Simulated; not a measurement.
## CrB4: single point with PBEsol+U

Crystal: CrB4.

```
CELL_PARAMETERS angstrom
-1.43585 2.37410 2.74280
1.43585 -2.37410 2.74280
1.43585 2.37410 -2.74280
ATOMIC_POSITIONS crystal
Cr 0.00000 0.00000 0.00000
B 0.53740 0.34410 0.19330
B 0.46260 0.65590 0.80670
B 0.84920 0.65590 0.19330
B 0.15080 0.34410 0.80670
```

```
Program             : unnamed code
Task                : single point
Functional          : PBEsol
Potentials or basis : built-in PAW
Cutoff              : 420 eV (not typed: the program's choice for these potentials)
k mesh              : 8 × 8 × 8
Occupations         : fermi-dirac, width 0.05 eV
Spin                : collinear spin, random start
Starting moments    : [0.96, 0.0, 0.0, 0.0, 0.0] μB
Hubbard terms       : Cr d U = 5 eV
```

| Item | Value |
| --- | --- |
| Pressure | 7.6 GPa |
| Largest force | 0.716 eV/Å |
| Band gap on the k mesh | none (metal or under the smearing width) |
| Net moment | 1.59 μB per cell |
| Absolute moment | 2.56 μB per cell |
| Site moments | Cr +1.75; B -0.07 μB |

Forces on the atoms (eV/Å):
```
Cr   0.000  0.000  0.000
B    0.000  0.081 -0.712
B    0.000 -0.081  0.712
B    0.000  0.081  0.712
B    0.000 -0.081 -0.712
```

Stress tensor (GPa, compression positive):
```
17.24  0.00  0.00
 0.00  4.94  0.00
 0.00  0.00  0.61
```

Levels at points of the mesh, in eV from the Fermi level:
Spin up:
```
              k point  band 10  band 11  band 12  band 13  band 14  band 15  band 16  band 17  band 18  band 19
   (0.00, 0.00, 0.00)    -5.35    -4.08    -3.44    -3.38     2.23     2.88     3.77     3.79     3.85     4.56
  (0.00, 0.00, -0.50)    -5.34    -4.88    -3.43    -2.56    -1.19     0.72     1.51     3.93     4.08     5.75
  (0.00, -0.50, 0.00)    -5.34    -4.70    -4.29    -3.97    -1.54     1.59     2.06     2.58     5.80     6.43
 (0.00, -0.50, -0.50)    -4.15    -3.96    -3.10    -2.21    -0.03     1.25     2.67     3.18     6.11     6.84
(-0.50, -0.50, -0.50)    -2.75    -2.60    -2.54    -1.90    -1.62    -0.19     2.80     2.81     7.56     9.16
```
Spin down:
| k point | band 8 | band 9 | band 10 | band 11 | band 12 | band 13 | band 14 | band 15 | band 16 | band 17 |
| --- | --- | --- | --- | --- | --- | --- | --- | --- | --- | --- |
| (0.00, 0.00, 0.00) | -5.52 | -4.99 | -4.23 | -2.18 | -1.80 | 1.80 | 3.65 | 3.80 | 4.56 | 5.05 |
| (0.00, 0.00, -0.50) | -6.72 | -6.07 | -4.89 | -4.27 | -0.78 | 0.42 | 0.61 | 3.87 | 4.18 | 4.57 |
| (0.00, -0.50, 0.00) | -5.64 | -5.44 | -4.42 | -3.98 | -3.96 | -0.73 | 3.35 | 3.70 | 4.09 | 4.60 |
| (0.00, -0.50, -0.50) | -5.75 | -3.22 | -3.18 | -2.73 | -0.20 | 0.08 | 1.43 | 3.71 | 3.96 | 4.57 |
| (-0.50, -0.50, -0.50) | -8.30 | -2.69 | -1.21 | -0.58 | -0.40 | 0.44 | 1.93 | 2.50 | 2.55 | 2.65 |

Eigenvalues of the final occupation matrices:
```
  site  spin  trace               eigenvalues
site 1     1   3.59  0.55 0.57 0.69 0.82 0.97
site 1     2   1.47  0.09 0.29 0.33 0.34 0.42
```

It took 82 s on 2 threads of Arm Neoverse V1 (shared host), peak memory 0.6 GiB.

Caveat: the magnetic or orbital state may not be the lowest; a cell with one magnetic atom can't hold antiferromagnetic order, which such compounds often take; the PAW data sets come from PBE, with cores solved anew for the run's functional, which leaves a small shift of forces and pressure; the U is typed as a test and isn't derived for this compound. The state reached can hang on the start; a lower one may exist.
